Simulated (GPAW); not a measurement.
# InRh (Pm-3m) in GPAW: further runs, part 2 of 3

GPAW 26.7.0. The steps go on from the part before.

### Step 4. Relaxation of cell and atoms, PBEsol, target pressure 5 GPa, at which the enthalpy is minimised

run.py reads:

```python
from ase import Atoms
from ase.filters import FrechetCellFilter
from ase.io import write
from ase.optimize import BFGS
from ase.units import GPa
from gpaw import GPAW, PW, setup_paths

setup_paths.insert(0, '.')

atoms = Atoms(['In', 'Rh'],
              cell=[[3.196, 0.0, 0.0],
                    [0.0, 3.196, 0.0],
                    [0.0, 0.0, 3.196]],
              scaled_positions=[[0.5, 0.5, 0.5],
                                [0.0, 0.0, 0.0]],
              pbc=True)

calc = GPAW(mode=PW(600),
            xc='PBEsol',
            kpts={'size': (8, 8, 8), 'gamma': True},
            occupations={'name': 'fermi-dirac', 'width': 0.05},
            nbands=25,
            convergence={'density': 1e-05, 'forces': 0.0001},
            maxiter=150,
            txt='gpaw.txt')
atoms.calc = calc
opt = BFGS(FrechetCellFilter(atoms, scalar_pressure=5 * GPa), trajectory='relax.traj', logfile='-')
done = opt.run(fmax=0.02, steps=60)
calc.write('gs.gpw')
write('result.traj', atoms)
print('Converged:', done)
print('Cell:', atoms.cell.cellpar().round(4))
print('Volume:', round(atoms.get_volume(), 4))
print(atoms.get_scaled_positions().round(5))
```

Potentials or basis: PAW data sets generated in the run's folder for this functional, pw.

On the command line:

```bash
gpaw-setup -f PBEsol In Rh
OMP_NUM_THREADS=1 python run.py
```

gpaw.txt:

```text
__  _  _
 | _ |_)|_||  |
 |__||  | ||/\| - 26.7.0

Input parameters:
  mode=PW(ecut=600.0),
  convergence={'density': 1e-05, 'forces': 0.0001},
  kpts=MonkhorstPack(size=(8, 8, 8), gamma=True),
  maxiter=150,
  nbands=25,
  occupations=Occupations(name='fermi-dirac', width=0.05),
  xc=XC(name='PBEsol')

Diagonalizing LCAO Hamiltonian
Converting LCAO to pw mode
   .-------.
  /|       |
 * |       |
 | |  In   |
 | .-------.
 |/       /
 Rh------*

Atoms  # Å, Bohr magnetons
|   | symbol |        x |        y |        z |    initial magnetic moments |
|---|--------|----------|----------|----------|-----------------------------|
| 0 |     In | 1.598000 | 1.598000 | 1.598000 | ( 0.0000,  0.0000,  0.0000) |
| 1 |     Rh | 0.000000 | 0.000000 | 0.000000 | ( 0.0000,  0.0000,  0.0000) |

Unit cell  # Å
| periodic |        x |        y |        z |  lengths |    angles |
|----------|----------|----------|----------|----------|-----------|
|      yes | 3.196000 | 0.000000 | 0.000000 | 3.196000 | 90.000000 |
|      yes | 0.000000 | 3.196000 | 0.000000 | 3.196000 | 90.000000 |
|      yes | 0.000000 | 0.000000 | 3.196000 | 3.196000 | 90.000000 |

Number of symmetries: 48
Symmetry operations  # r_c * U_cc + t_c -> r_c
|    | kind |            matrix            |
|----|------|------------------------------|
|  0 |  E   |  1, 0, 0,  0, 1, 0,  0, 0, 1 |
|  1 |  σ   |  1, 0, 0,  0, 1, 0,  0, 0,-1 |
|  2 |  σ   |  1, 0, 0,  0, 0, 1,  0, 1, 0 |
|  3 |  C4  |  1, 0, 0,  0, 0, 1,  0,-1, 0 |
|  4 |  C4  |  1, 0, 0,  0, 0,-1,  0, 1, 0 |
|  5 |  σ   |  1, 0, 0,  0, 0,-1,  0,-1, 0 |
|  6 |  σ   |  1, 0, 0,  0,-1, 0,  0, 0, 1 |
|  7 |  C2  |  1, 0, 0,  0,-1, 0,  0, 0,-1 |
[... 175 lines left out ...]
SCF iterations
|iter     | |      energy | eigst |  dens |force |
|---------|-|-------------|-------|-------|------|
|iter:   1| |  -12.575139 | +0.13 |       |      |
|iter:   2| |  -12.517566 | -2.39 | -1.33 |      |
|iter:   3| |  -12.283844 | -2.25 | -1.38 |      |
|iter:   4| |  -12.268510 | -3.01 | -1.83 |      |
|iter:   5| |  -12.268143 | -3.82 | -2.35 |      |
|iter:   6| |  -12.268144c| -5.58 | -3.17 |      |
|iter:   7| |  -12.268147c| -6.01 | -3.45 |      |
|iter:   8| |  -12.268148c| -6.99 | -4.01 |      |
|iter:   9| |  -12.268148c| -7.65c| -4.81 |      |
|iter:  10| |  -12.268148c| -7.80c| -5.07c|      |
|iter:  11| |  -12.268148c| -8.64c| -6.31c|-22.75c|

Converged in 11 steps
Energy contributions relative to reference atoms: (reference = -289972.270669)

Energy contributions:
  Kinetic:          14.017729
  Coulomb:         -12.633021
  Zero:             -0.035916
  External:          0.000000
  Xc:              -13.611626
  Entropy:          -0.010626
  Spinorbit:         0.000000
  ----------------------------
  Free energy:     -12.273460
  Extrapolated:    -12.268148
[... 31 lines left out ...]
Stress tensor  # eV/Ang^3
|        x |        y |        z |
|----------|----------|----------|
| 0.002778 | 0.000000 | 0.000000 |
| 0.000000 | 0.002778 | 0.000000 |
| 0.000000 | 0.000000 | 0.002778 |

Forces  # eV/Ang
|       x |       y |       z |
|---------|---------|---------|
| 0.00000 | 0.00000 | 0.00000 |  # In   0
| 0.00000 | 0.00000 | 0.00000 |  # Rh   1

Interpolating wave functions to new cell
   .-------.
  /|       |
 * |       |
 | |  In   |
 | .-------.
 |/       /
 Rh------*

Atoms  # Å, Bohr magnetons
|   | symbol |        x |        y |        z |    initial magnetic moments |
|---|--------|----------|----------|----------|-----------------------------|
| 0 |     In | 1.591681 | 1.591681 | 1.591681 | ( 0.0000,  0.0000,  0.0000) |
| 1 |     Rh | 0.000000 | 0.000000 | 0.000000 | ( 0.0000,  0.0000,  0.0000) |

Unit cell  # Å
| periodic |        x |        y |        z |  lengths |    angles |
|----------|----------|----------|----------|----------|-----------|
|      yes | 3.183361 | 0.000000 | 0.000000 | 3.183361 | 90.000000 |
|      yes | 0.000000 | 3.183361 | 0.000000 | 3.183361 | 90.000000 |
|      yes | 0.000000 | 0.000000 | 3.183361 | 3.183361 | 90.000000 |

Number of symmetries: 48
Symmetry operations  # r_c * U_cc + t_c -> r_c
|    | kind |            matrix            |
|----|------|------------------------------|
|  0 |  E   |  1, 0, 0,  0, 1, 0,  0, 0, 1 |
|  1 |  σ   |  1, 0, 0,  0, 1, 0,  0, 0,-1 |
|  2 |  σ   |  1, 0, 0,  0, 0, 1,  0, 1, 0 |
|  3 |  C4  |  1, 0, 0,  0, 0, 1,  0,-1, 0 |
|  4 |  C4  |  1, 0, 0,  0, 0,-1,  0, 1, 0 |
|  5 |  σ   |  1, 0, 0,  0, 0,-1,  0,-1, 0 |
|  6 |  σ   |  1, 0, 0,  0,-1, 0,  0, 0, 1 |
|  7 |  C2  |  1, 0, 0,  0,-1, 0,  0, 0,-1 |
[... 175 lines left out ...]
SCF iterations
|iter     | |      energy | eigst |  dens |force |
|---------|-|-------------|-------|-------|------|
|iter:   1| |  -12.276239 | -2.05 |       |      |
|iter:   2| |  -12.273445 | -4.73 | -2.11 |      |
|iter:   3| |  -12.266852c| -3.97 | -2.18 |      |
|iter:   4| |  -12.266683c| -4.93 | -2.79 |      |
|iter:   5| |  -12.266772c| -5.30 | -3.09 |      |
|iter:   6| |  -12.266810c| -5.51 | -3.47 |      |
|iter:   7| |  -12.266809c| -8.07c| -4.70 |      |
|iter:   8| |  -12.266809c| -7.73c| -4.96 |      |
|iter:   9| |  -12.266809c| -8.72c| -6.31c|      |
|iter:  10| |  -12.266809c| -9.29c| -6.55c|-23.58c|

Converged in 10 steps
Energy contributions relative to reference atoms: (reference = -289972.270669)

Energy contributions:
  Kinetic:          15.663602
  Coulomb:         -13.962357
  Zero:             -0.037791
  External:          0.000000
  Xc:              -13.925008
  Entropy:          -0.010511
  Spinorbit:         0.000000
  ----------------------------
  Free energy:     -12.272065
  Extrapolated:    -12.266809
[... 23 lines left out ...]
|         20 |        27.469 |     0.000 |
|         21 |        27.469 |     0.000 |
|        ... |               |           |
|         24 |        34.670 |     0.000 |

No gap
No difference between direct/indirect transitions

Stress tensor  # eV/Ang^3
|         x |         y |         z |
|-----------|-----------|-----------|
| -0.010290 |  0.000000 |  0.000000 |
|  0.000000 | -0.010290 |  0.000000 |
|  0.000000 |  0.000000 | -0.010290 |

Forces  # eV/Ang
|        x |        y |        z |
|----------|----------|----------|
| -0.00000 | -0.00000 | -0.00000 |  # In   0
|  0.00000 | -0.00000 |  0.00000 |  # Rh   1

Interpolating wave functions to new cell

            In

       Rh

Atoms  # Å, Bohr magnetons
|   | symbol |         x |         y |        z |    initial magnetic moments |
|---|--------|-----------|-----------|----------|-----------------------------|
| 0 |     In |  1.581920 |  1.581920 | 1.581920 | ( 0.0000,  0.0000,  0.0000) |
| 1 |     Rh | -0.000000 | -0.000000 | 0.000000 | ( 0.0000,  0.0000,  0.0000) |

Unit cell  # Å
| periodic |        x |        y |        z |  lengths |    angles |
|----------|----------|----------|----------|----------|-----------|
|      yes | 3.163840 | 0.000000 | 0.000000 | 3.163840 | 90.000000 |
|      yes | 0.000000 | 3.163840 | 0.000000 | 3.163840 | 90.000000 |
|      yes | 0.000000 | 0.000000 | 3.163840 | 3.163840 | 90.000000 |

Number of symmetries: 48
Symmetry operations  # r_c * U_cc + t_c -> r_c
|    | kind |            matrix            |
|----|------|------------------------------|
|  0 |  E   |  1, 0, 0,  0, 1, 0,  0, 0, 1 |
|  1 |  σ   |  1, 0, 0,  0, 1, 0,  0, 0,-1 |
|  2 |  σ   |  1, 0, 0,  0, 0, 1,  0, 1, 0 |
|  3 |  C4  |  1, 0, 0,  0, 0, 1,  0,-1, 0 |
|  4 |  C4  |  1, 0, 0,  0, 0,-1,  0, 1, 0 |
|  5 |  σ   |  1, 0, 0,  0, 0,-1,  0,-1, 0 |
|  6 |  σ   |  1, 0, 0,  0,-1, 0,  0, 0, 1 |
|  7 |  C2  |  1, 0, 0,  0,-1, 0,  0, 0,-1 |
[... 175 lines left out ...]
SCF iterations
|iter     | |      energy | eigst |  dens |force |
|---------|-|-------------|-------|-------|------|
|iter:   1| |  -12.276634 | -1.67 |       |      |
|iter:   2| |  -12.270118 | -4.37 | -1.92 |      |
|iter:   3| |  -12.254325 | -3.59 | -1.99 |      |
|iter:   4| |  -12.253970 | -4.55 | -2.61 |      |
|iter:   5| |  -12.254179c| -4.92 | -2.92 |      |
|iter:   6| |  -12.254264c| -5.14 | -3.29 |      |
|iter:   7| |  -12.254264c| -7.71c| -4.52 |      |
|iter:   8| |  -12.254264c| -8.37c| -4.78 |      |
|iter:   9| |  -12.254264c| -9.63c| -6.13c|      |
|iter:  10| |  -12.254264c|-10.23c| -6.46c|-23.93c|

Converged in 10 steps
Energy contributions relative to reference atoms: (reference = -289972.270669)

Energy contributions:
  Kinetic:          18.350417
  Coulomb:         -16.134105
  Zero:             -0.040988
  External:          0.000000
  Xc:              -14.424418
  Entropy:          -0.010339
  Spinorbit:         0.000000
  ----------------------------
  Free energy:     -12.259433
  Extrapolated:    -12.254264
[... 23 lines left out ...]
|         20 |        27.813 |     0.000 |
|         21 |        27.813 |     0.000 |
|        ... |               |           |
|         24 |        35.200 |     0.000 |

No gap
No difference between direct/indirect transitions

Stress tensor  # eV/Ang^3
|         x |         y |         z |
|-----------|-----------|-----------|
| -0.032139 |  0.000000 |  0.000000 |
|  0.000000 | -0.032139 |  0.000000 |
|  0.000000 |  0.000000 | -0.032139 |

Forces  # eV/Ang
|        x |        y |        z |
|----------|----------|----------|
| -0.00000 | -0.00000 | -0.00000 |  # In   0
| -0.00000 | -0.00000 | -0.00000 |  # Rh   1

# Writing to gs.gpw (mode='')
```

What came out:

| Item | Value |
| --- | --- |
| Free energy | -12.2594 eV |
| Relaxed volume | 15.83 Å³/atom |
| Relaxed cell | a = 3.164 Å, b = 3.164 Å, c = 3.164 Å, α = 90.00°, β = 90.00°, γ = 90.00° |
| Space group after relaxing (to 0.05 Å) | Pm-3m (No. 221) |
| Energy change on relaxing (the enthalpy is what falls) | +6.9 meV/atom |
| Ionic steps | 3 |
| Pressure after relaxing | 5.1 GPa |
| Band gap on the k mesh | none (metal or under the smearing width) |

The path:
| step | energy change (eV) | largest force (eV/Å) | pressure (GPa) | volume (Å³) |
| --- | --- | --- | --- | --- |
| 1 | 0.0000 | 0.0000 | -0.45 | 32.65 |
| 2 | 0.0013 | 0.0000 | 1.65 | 32.26 |
| 3 | 0.0139 | 0.0000 | 5.15 | 31.67 |

Final structure:
```yaml
crystal:
  lattice:
    - [3.16384, 0.00000, 0.00000]
    - [0.00000, 3.16384, 0.00000]
    - [0.00000, 0.00000, 3.16384]
  atoms:
    - { symbol: In, position: [0.50000, 0.50000, 0.50000] }
    - { symbol: Rh, position: [0.00000, 0.00000, 0.00000] }
```

Caveat: the real-space grid changes only in steps as the cell moves.

### Step 5. Relaxation of cell and atoms, PBEsol, target pressure 10 GPa, at which the enthalpy is minimised

run.py: that of step 4 with these lines changed.

```diff
@@ -26,3 +26,3 @@
 atoms.calc = calc
-opt = BFGS(FrechetCellFilter(atoms, scalar_pressure=5 * GPa), trajectory='relax.traj', logfile='-')
+opt = BFGS(FrechetCellFilter(atoms, scalar_pressure=10 * GPa), trajectory='relax.traj', logfile='-')
 done = opt.run(fmax=0.02, steps=60)
```

Potentials or basis: PAW data sets generated in the run's folder for this functional, pw.

On the command line:

```bash
gpaw-setup -f PBEsol In Rh
OMP_NUM_THREADS=1 python run.py
```

gpaw.txt:

```text
__  _  _
 | _ |_)|_||  |
 |__||  | ||/\| - 26.7.0

Input parameters:
  mode=PW(ecut=600.0),
  convergence={'density': 1e-05, 'forces': 0.0001},
  kpts=MonkhorstPack(size=(8, 8, 8), gamma=True),
  maxiter=150,
  nbands=25,
  occupations=Occupations(name='fermi-dirac', width=0.05),
  xc=XC(name='PBEsol')

Diagonalizing LCAO Hamiltonian
Converting LCAO to pw mode
   .-------.
  /|       |
 * |       |
 | |  In   |
 | .-------.
 |/       /
 Rh------*

Atoms  # Å, Bohr magnetons
|   | symbol |        x |        y |        z |    initial magnetic moments |
|---|--------|----------|----------|----------|-----------------------------|
| 0 |     In | 1.598000 | 1.598000 | 1.598000 | ( 0.0000,  0.0000,  0.0000) |
| 1 |     Rh | 0.000000 | 0.000000 | 0.000000 | ( 0.0000,  0.0000,  0.0000) |

Unit cell  # Å
| periodic |        x |        y |        z |  lengths |    angles |
|----------|----------|----------|----------|----------|-----------|
|      yes | 3.196000 | 0.000000 | 0.000000 | 3.196000 | 90.000000 |
|      yes | 0.000000 | 3.196000 | 0.000000 | 3.196000 | 90.000000 |
|      yes | 0.000000 | 0.000000 | 3.196000 | 3.196000 | 90.000000 |
[... 255 lines left out ...]
Forces  # eV/Ang
|        x |        y |        z |
[... 294 lines left out ...]
| 0 |     In |  1.568546 | 1.568546 | 1.568546 | ( 0.0000,  0.0000,  0.0000) |
| 1 |     Rh | -0.000000 | 0.000000 | 0.000000 | ( 0.0000,  0.0000,  0.0000) |

Unit cell  # Å
| periodic |        x |        y |        z |  lengths |    angles |
|----------|----------|----------|----------|----------|-----------|
|      yes | 3.137092 | 0.000000 | 0.000000 | 3.137092 | 90.000000 |
|      yes | 0.000000 | 3.137092 | 0.000000 | 3.137092 | 90.000000 |
|      yes | 0.000000 | 0.000000 | 3.137092 | 3.137092 | 90.000000 |
[... 254 lines left out ...]
Forces  # eV/Ang
|        x |        y |        z |
|----------|----------|----------|
|  0.00000 |  0.00000 |  0.00000 |  # In   0
| -0.00000 | -0.00000 | -0.00000 |  # Rh   1

Interpolating wave functions to new cell

            In

       Rh

Atoms  # Å, Bohr magnetons
|   | symbol |         x |        y |        z |    initial magnetic moments |
|---|--------|-----------|----------|----------|-----------------------------|
| 0 |     In |  1.569835 | 1.569835 | 1.569835 | ( 0.0000,  0.0000,  0.0000) |
| 1 |     Rh | -0.000000 | 0.000000 | 0.000000 | ( 0.0000,  0.0000,  0.0000) |

Unit cell  # Å
| periodic |         x |        y |        z |  lengths |    angles |
|----------|-----------|----------|----------|----------|-----------|
|      yes |  3.139670 | 0.000000 | 0.000000 | 3.139670 | 90.000000 |
|      yes |  0.000000 | 3.139670 | 0.000000 | 3.139670 | 90.000000 |
|      yes | -0.000000 | 0.000000 | 3.139670 | 3.139670 | 90.000000 |

Number of symmetries: 48
Symmetry operations  # r_c * U_cc + t_c -> r_c
|    | kind |            matrix            |
|----|------|------------------------------|
|  0 |  E   |  1, 0, 0,  0, 1, 0,  0, 0, 1 |
|  1 |  σ   |  1, 0, 0,  0, 1, 0,  0, 0,-1 |
|  2 |  σ   |  1, 0, 0,  0, 0, 1,  0, 1, 0 |
|  3 |  C4  |  1, 0, 0,  0, 0, 1,  0,-1, 0 |
|  4 |  C4  |  1, 0, 0,  0, 0,-1,  0, 1, 0 |
|  5 |  σ   |  1, 0, 0,  0, 0,-1,  0,-1, 0 |
|  6 |  σ   |  1, 0, 0,  0,-1, 0,  0, 0, 1 |
|  7 |  C2  |  1, 0, 0,  0,-1, 0,  0, 0,-1 |
|  8 |  σ   |  0, 1, 0,  1, 0, 0,  0, 0, 1 |
[... 231 lines left out ...]
Stress tensor  # eV/Ang^3
|         x |         y |         z |
|-----------|-----------|-----------|
| -0.062278 |  0.000000 |  0.000000 |
|  0.000000 | -0.062278 |  0.000000 |
|  0.000000 |  0.000000 | -0.062278 |

Forces  # eV/Ang
|       x |        y |       z |
|---------|----------|---------|
| 0.00000 | -0.00000 | 0.00000 |  # In   0
| 0.00000 |  0.00000 | 0.00000 |  # Rh   1

# Writing to gs.gpw (mode='')
```

stdout:

```text
Step          Energy          fmax
BFGS:    0      -10.235903        1.064127
BFGS:    1      -10.274495        0.629359
BFGS:    2      -10.293504        0.050778
BFGS:    3      -10.293658        0.002129
Converged: True
Cell: [ 3.1397  3.1397  3.1397 90.     90.     90.    ]
Volume: 30.9494
[[0.5 0.5 0.5]
 [0.  0.  0. ]]
```

What came out:

- Free energy: -12.2254 eV
- Relaxed volume: 15.47 Å³/atom
- Relaxed cell: a = 3.140 Å, b = 3.140 Å, c = 3.140 Å, α = 90.00°, β = 90.00°, γ = 90.00°
- Space group after relaxing (to 0.05 Å): Pm-3m (No. 221)
- Energy change on relaxing (the enthalpy is what falls): +23.9 meV/atom
- Ionic steps: 4
- Pressure after relaxing: 10.0 GPa
- Band gap on the k mesh: none (metal or under the smearing width)

The path:
```
step  energy change (eV)  largest force (eV/Å)  pressure (GPa)  volume (Å³)
   1              0.0000                0.0000           -0.45        32.65
   2              0.0072                0.0000            3.68        31.91
   3              0.0527                0.0000           10.53        30.87
   4              0.0478                0.0000            9.98        30.95
```

Final structure:
```
In Rh
1.0
     3.13967    0.00000    0.00000
     0.00000    3.13967    0.00000
     0.00000    0.00000    3.13967
In Rh
1 1
Direct
  0.50000 0.50000 0.50000
  0.00000 0.00000 0.00000
```

Caveat: the real-space grid changes only in steps as the cell moves.

(Continued in part 3 of 3.)
